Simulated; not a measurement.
Here is a calculation.

Contents of input.yaml:

```yaml
crystal:
  lattice:
    - [1.889, -5.1825, 0.0]
    - [1.889, 5.1825, 0.0]
    - [0.0, 0.0, 4.221]
  atoms:
    - { symbol: Gd, position: [0.14, 0.86, 0.75], spin: 7.0 }
    - { symbol: Gd, position: [0.86, 0.14, 0.25], spin: 7.0 }
    - { symbol: Ni, position: [0.428, 0.572, 0.75], spin: 1.0 }
    - { symbol: Ni, position: [0.572, 0.428, 0.25], spin: 1.0 }
hamiltonian:
  xc: pbe
  pseudopotentials: { kind: paw }
magnetization:
  spin_polarized: true
kpoints:
  mp_grid: { grid: [8, 8, 6] }
scf:
  occupations: { method: fermi_dirac, width: 0.05 }
output:
  forces: true
  stress: true
  write_density: true
  write_potential: true
  elf: true
  volumetric_format: npy
relax:
  f_tol: 0.01
  max_steps: 40
  cell: { stress_tol: 0.05 }
```

Potentials or basis: built-in PAW.

Launch:

```sh
$ dft run input.yaml --threads 2 --pin off --max-ram 5632MiB --backend cpu --events-out ev --progress --plain --runs-dir out
```

Problem. Predict the absolute moment.

Solution. 14.61 μB per cell.

Problem. Predict the site moments.

Solution. Gd +7.00; Ni -0.03 μB.

Step by step:
| step | energy change (eV) | largest force (eV/Å) | volume (Å³) |
| --- | --- | --- | --- |
| 1 | 0.0000 | 0.1214 | 82.65 |
| 2 | -0.0019 | 0.0147 | 82.65 |
| 3 | -0.0021 | 0.0189 | 82.69 |
| 4 | -0.0023 | 0.0009 | 82.58 |
| 5 | -0.0023 | 0.0010 | 82.73 |
| 6 | -0.0023 | 0.0011 | 82.73 |

Caveat: the plane-wave basis is chosen anew once the cell has moved, so the energies of steps on either side of that aren't comparable; without U or exact exchange the f levels are misplaced, which can shift volumes. The state reached can hang on the start; a lower one may exist.

Run time: the PBE cell relaxation behind this (4 atoms in its input) took 58 s of wall time on 2 threads of AMD EPYC 9R45 (Zen 5), with a peak memory of 0.85 GiB. The host was shared with other jobs. The program was a development build.
